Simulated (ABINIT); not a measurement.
# Zr (P-1) in ABINIT: convergence with boxcutmin

Aim: find how far boxcutmin must go before the results for Zr settle, at PBE. This setting moves, with any that are tied to it; all else stays.

Program: ABINIT 10.8.3 (patched build). These are calculated values, not measurements. Logs are shortened: lines on timing, memory, paths and dates and some standing lists are left out, and cuts for length are marked. The log counts tension as positive stress, the text compression.

## Step 1: The cell of the first run

The typed cell holds 1 atom: a = 3.164 Å, b = 3.217 Å, c = 3.068 Å, α = 109.46°, β = 108.56°, γ = 111.41°.

This isn't the form of Zr at room conditions, which is hcp.

The cell isn't the ideal one: cell strained at random at fixed volume.

## Step 2: With boxcutmin 1.3

The input, run.abi:

```
# Pseudopotentials
pp_dirpath "./"
pseudos "Zr.upf"

# Structure
acell 3.1640019693 3.216907601 3.0682293016 Angstrom
rprim
    -0.5828918622     0.5879373711     0.5608624828
     0.5841398738    -0.5817686524     0.5659733588
     0.5705375407     0.5794107367    -0.5820396145
ntypat 1
znucl 40
natom 1
typat 1
xred
     0.0223870000    -0.0039880000     0.0120070000
chkprim 0
chksymtnons 0
tolsym 1.0e-6

# Plane-wave basis
ecut 33.0

# k points
kptopt 1
ngkpt 10 10 10
nshiftk 1
shiftk 0.0 0.0 0.0

# Exchange and correlation
ixc 11

# Bands and occupations
nband 10
occopt 6
tsmear 0.1 eV

# SCF cycle
nstep 100
tolvrs 1.0e-10
boxcutmin 1.3

# Output
iomode 3
prtwf 0
prtden 0
prteig 0
prtebands 0
```

Potentials or basis: PseudoDojo NC SR PBE v0.5 stringent.

Command:

```
$ mpirun --bind-to none -np 4 abinit run.abi > log 2>&1
```

run.abo:

```text
.Version 10.8.3 of ABINIT
 Symmetries : space group P-1 (#  2); Bravais aP (primitive triclinic)
================================================================================
 Values of the parameters that define the memory need of the present run
     intxc =       0    ionmov =       0      iscf =       7    lmnmax =       6
     lnmax =       6     mgfft =      24  mpssoang =       3    mqgrid =    3001
     natom =       1  nloc_mem =       1    nspden =       1   nspinor =       1
    nsppol =       1      nsym =       2    n1xccc =    2501    ntypat =       1
    occopt =       6   xclevel =       2
       mpw =        1466          nfft =       11520          nkpt =         504
================================================================================
================================================================================

--------------------------------------------------------------------------------
------------- Echo of variables that govern the present computation ------------
--------------------------------------------------------------------------------
 -outvars: echo values of preprocessed input variables --------
            acell      5.9790971838E+00  6.0790743382E+00  5.7981130715E+00 Bohr
              amu      9.12240000E+01
        boxcutmin      1.30000000E+00
          chkprim           0
      chksymtnons           0
             ecut      3.30000000E+01 Hartree
                       outvar_i_n : Printing only first  50 k-points.
              ixc          11
                       outvar_i_n : Printing only first  50 k-points.
         kptrlatt       10    0    0      0   10    0      0    0   10
          kptrlen      5.79811307E+01
            natom           1
            nband          10
            ngfft          24      24      20
             nkpt         504
            nstep         100
             nsym           2
           ntypat           1
                       prtocc : prtvol=0, do not print more k-points.
           occopt           6
           prtden           0
        prtebands           0
           prteig           0
            prtwf           0
            rprim     -5.8289186220E-01  5.8793737110E-01  5.6086248280E-01
                       5.8413987380E-01 -5.8176865240E-01  5.6597335880E-01
                       5.7053754070E-01  5.7941073670E-01 -5.8203961450E-01
          spgroup           2
           tolsym      1.00000000E-06
           tolvrs      1.00000000E-10
           tsmear      3.67493222E-03 Hartree
            typat      1
                       outvars : Printing only first  50 k-points.
           xangst     -2.7762907606E-02  7.0454231347E-02  1.1023937985E-02
            xcart     -5.2464291835E-02  1.3313920166E-01  2.0832223620E-02
             xred      2.2387000000E-02 -3.9880000000E-03  1.2007000000E-02
            znucl       40.00000

================================================================================

 chkinp: Checking input parameters for consistency.

================================================================================
== DATASET  1 ==================================================================
[... 74 lines left out ...]
convergence: {deltae: -3.979E-13, res2:  2.195E-12, residm:  2.891E-03, diffor: null, }
etotal    :  -5.06174045E+01
entropy   :   0.00000000E+00
fermie    :   3.81311097E-01
cartesian_stress_tensor: # hartree/bohr^3
- [  1.11596192E-04,  -4.80554664E-05,   1.78493054E-05, ]
- [ -4.80554664E-05,   1.13824028E-04,  -1.19180058E-05, ]
- [  1.78493054E-05,  -1.19180058E-05,   1.15932906E-04, ]
pressure_GPa:  -3.3477E+00
xred      :
- [  2.2387E-02,  -3.9880E-03,   1.2007E-02, Zr]
cartesian_forces: # hartree/bohr
- [ -0.00000000E+00,  -0.00000000E+00,  -0.00000000E+00, ]
force_length_stats: {min:   0.00000000E+00, max:   0.00000000E+00, mean:   0.00000000E+00, }
...

 Integrated electronic density in atomic spheres:
 ------------------------------------------------
 Atom  Sphere_radius  Integrated_density
    1        2.00000          8.41182194
================================================================================

 ----iterations are completed or convergence reached----

 Mean square residual over all n,k,spin=   16.505E-07; max=  28.911E-04
 reduced coordinates (array xred) for    1 atoms
       0.022387000000     -0.003988000000      0.012007000000
 rms dE/dt=  0.0000E+00; max dE/dt=  0.0000E+00; dE/dt below (all hartree)
    1       0.000000000000      0.000000000000      0.000000000000

 cartesian coordinates (angstrom) at end:
    1     -0.02776290760637     0.07045423134745     0.01102393798456

 cartesian forces (hartree/bohr) at end:
    1     -0.00000000000000    -0.00000000000000    -0.00000000000000
 frms,max,avg= 0.0000000E+00 0.0000000E+00   0.000E+00  0.000E+00  0.000E+00 h/b

 cartesian forces (eV/Angstrom) at end:
    1     -0.00000000000000    -0.00000000000000    -0.00000000000000
 frms,max,avg= 0.0000000E+00 0.0000000E+00   0.000E+00  0.000E+00  0.000E+00 e/A
 length scales=  5.979097183810  6.079074338241  5.798113071509 bohr
              =  3.164001969300  3.216907601000  3.068229301600 angstroms
 Fermi (or HOMO) energy (hartree) =   0.38131   Average Vxc (hartree)=  -0.41249
 Eigenvalues (hartree) for nkpt= 504  k points:
 kpt#   1, nband= 10, wtk=  0.00100, kpt=  0.0000  0.0000  0.0000 (reduced coord)
  -1.40361   -0.58012   -0.57806   -0.57635    0.18414    0.40940    0.41595    0.43515
   0.51001    0.51329
      occupation numbers for kpt#   1
   2.00000    2.00000    2.00000    2.00000    2.00000    0.00000    0.00000    0.00000
   0.00000    0.00000
 prteigrs : prtvol=0 or 1, do not print more k-points.

--- !EnergyTerms
iteration_state     : {dtset: 1, }
comment             : Components of total free energy in Hartree
kinetic             :  1.44461896555135E+01
hartree             :  6.96637120320264E+00
xc                  : -1.00092115223444E+01
Ewald energy        : -3.82909740243074E+01
psp_core            :  1.40934648703114E+00
local_psp           : -3.04279030304395E+01
non_local_psp       :  5.28879965716596E+00
internal            : -5.06173815741781E+01
'-kT*entropy'       : -2.29381700588235E-05
total_energy        : -5.06174045123481E+01
total_energy_eV     : -1.37736974495457E+03
band_energy         : -5.04235235439088E+00
...

 Cartesian components of stress tensor (hartree/bohr^3)
  sigma(1 1)=  1.11596192E-04  sigma(3 2)= -1.19180058E-05
  sigma(2 2)=  1.13824028E-04  sigma(3 1)=  1.78493054E-05
  sigma(3 3)=  1.15932906E-04  sigma(2 1)= -4.80554664E-05

-Cartesian components of stress tensor (GPa)         [Pressure= -3.3477E+00 GPa]
- sigma(1 1)=  3.28327332E+00  sigma(3 2)= -3.50639836E-01
- sigma(2 2)=  3.34881853E+00  sigma(3 1)=  5.25144694E-01
- sigma(3 3)=  3.41086385E+00  sigma(2 1)= -1.41384063E+00

== END DATASET(S) ==============================================================
================================================================================

 -outvars: echo values of variables after computation  --------
            acell      5.9790971838E+00  6.0790743382E+00  5.7981130715E+00 Bohr
           etotal     -5.0617404512E+01
            fcart     -0.0000000000E+00 -0.0000000000E+00 -0.0000000000E+00
            rprim     -5.8289186220E-01  5.8793737110E-01  5.6086248280E-01
                       5.8413987380E-01 -5.8176865240E-01  5.6597335880E-01
                       5.7053754070E-01  5.7941073670E-01 -5.8203961450E-01
           strten      1.1159619206E-04  1.1382402835E-04  1.1593290576E-04
                      -1.1918005777E-05  1.7849305367E-05 -4.8055466405E-05
           xangst     -2.7762907606E-02  7.0454231347E-02  1.1023937985E-02
             xred      2.2387000000E-02 -3.9880000000E-03  1.2007000000E-02
 Calculation completed.
```

It took 25 s on 4 MPI ranks of Arm Neoverse V1, shared host; peak memory 0.32 GiB.

Results:

```yaml
Free_energy: -1377.3697 eV
Pressure: -3.3 GPa
Band_gap_on_the_k_mesh: none (metal or under the smearing width)
Valence_electrons_inside_the_program's_atomic_spheres: Zr 8.41 (radii [1.0584] Å)
```

## Step 3: With boxcutmin 1.5

Edit run.abi of step 2 so:

```diff
@@ -40,3 +40,3 @@
 tolvrs 1.0e-10
-boxcutmin 1.3
+boxcutmin 1.5
```

Potentials or basis: PseudoDojo NC SR PBE v0.5 stringent.

Command:

```
$ mpirun --bind-to none -np 4 abinit run.abi > log 2>&1
```

It took 27 s on 4 MPI ranks of Arm Neoverse V1, shared host; peak memory 0.32 GiB.

Results (log left out):

```yaml
Free_energy: -1377.3697 eV
Pressure: -3.3 GPa
Band_gap_on_the_k_mesh: none (metal or under the smearing width)
Valence_electrons_inside_the_program's_atomic_spheres: Zr 8.41 (radii [1.0584] Å)
```

## Step 4: With boxcutmin 1.7

Edit run.abi of step 3 so:

```diff
@@ -40,3 +40,3 @@
 tolvrs 1.0e-10
-boxcutmin 1.5
+boxcutmin 1.7
```

Command:

```
$ mpirun --bind-to none -np 4 abinit run.abi > log 2>&1
```

Wall time 36 s (4 MPI ranks of Arm Neoverse V1, shared host); peak memory 0.36 GiB.

Results (log left out):

| Property | Result |
| --- | --- |
| Free energy | -1377.3697 eV |
| Pressure | -3.3 GPa |
| Band gap on the k mesh | none (metal or under the smearing width) |
| Valence electrons inside the program's atomic spheres | Zr 8.41 (radii [1.0584] Å) |

## Step 5: With boxcutmin 1.85

Edit run.abi of step 4 so:

```diff
@@ -40,3 +40,3 @@
 tolvrs 1.0e-10
-boxcutmin 1.7
+boxcutmin 1.85
```

Command:

```
$ mpirun --bind-to none -np 4 abinit run.abi > log 2>&1
```

Wall time 38 s (4 MPI ranks of Arm Neoverse V1, shared host); peak memory 0.36 GiB.

Results (log left out):

* Free energy: -1377.3697 eV
* Pressure: -3.3 GPa
* Band gap on the k mesh: none (metal or under the smearing width)
* Valence electrons inside the program's atomic spheres: Zr 8.40 (radii [1.0584] Å)

## Step 6: With boxcutmin 2

Edit run.abi of step 5 so:

```diff
@@ -40,3 +40,3 @@
 tolvrs 1.0e-10
-boxcutmin 1.85
+boxcutmin 2.0
```

Potentials or basis: PseudoDojo NC SR PBE v0.5 stringent.

Command:

```
$ mpirun --bind-to none -np 4 abinit run.abi > log 2>&1
```

Wall time 38 s (4 MPI ranks of Arm Neoverse V1, shared host); peak memory 0.32 GiB.

It converged, with:

```yaml
Free_energy: -1377.3697 eV
Pressure: -3.3 GPa
Band_gap_on_the_k_mesh: none (metal or under the smearing width)
Valence_electrons_inside_the_program's_atomic_spheres: Zr 8.40 (radii [1.0584] Å)
```

## Step 7: With boxcutmin 2.3

Edit run.abi of step 6 so:

```diff
@@ -40,3 +40,3 @@
 tolvrs 1.0e-10
-boxcutmin 2.0
+boxcutmin 2.3
```

Command:

```
$ mpirun --bind-to none -np 4 abinit run.abi > log 2>&1
```

Wall time 54 s (4 MPI ranks of Arm Neoverse V1, shared host); peak memory 0.36 GiB.

Results (log left out):

```yaml
Free_energy: -1377.3697 eV
Pressure: -3.3 GPa
Band_gap_on_the_k_mesh: none (metal or under the smearing width)
Valence_electrons_inside_the_program's_atomic_spheres: Zr 8.41 (radii [1.0584] Å)
```

## Step 8: With boxcutmin 2.7

Edit run.abi of step 7 so:

```diff
@@ -40,3 +40,3 @@
 tolvrs 1.0e-10
-boxcutmin 2.3
+boxcutmin 2.7
```

Command:

```
$ mpirun --bind-to none -np 4 abinit run.abi > log 2>&1
```

It took 86 s on 4 MPI ranks of Arm Neoverse V1, shared host; peak memory 0.44 GiB.

The run converged. Its results:

* Free energy: -1377.3697 eV
* Pressure: -3.3 GPa
* Band gap on the k mesh: none (metal or under the smearing width)
* Valence electrons inside the program's atomic spheres: Zr 8.41 (radii [1.0584] Å)

## Step 9: Summary

| boxcutmin | energy less the tightest run (meV/atom) | SCF cycles | CPU time (s) |
| --- | --- | --- | --- |
| 1.3 | -0.03 | 8 | 100 |
| 1.5 | -0.01 | 8 | 110 |
| 1.7 | 0.00 | 8 | 140 |
| 1.85 | 0.00 | 8 | 150 |
| 2 | 0.00 | 8 | 150 |
| 2.3 | 0.00 | 8 | 210 |
| 2.7 | 0.00 | 8 | 350 |

Against the tightest run, the energy stays within 1 meV/atom from 1.3 on. The tightest run that finished is the yardstick and may itself not be fully converged.
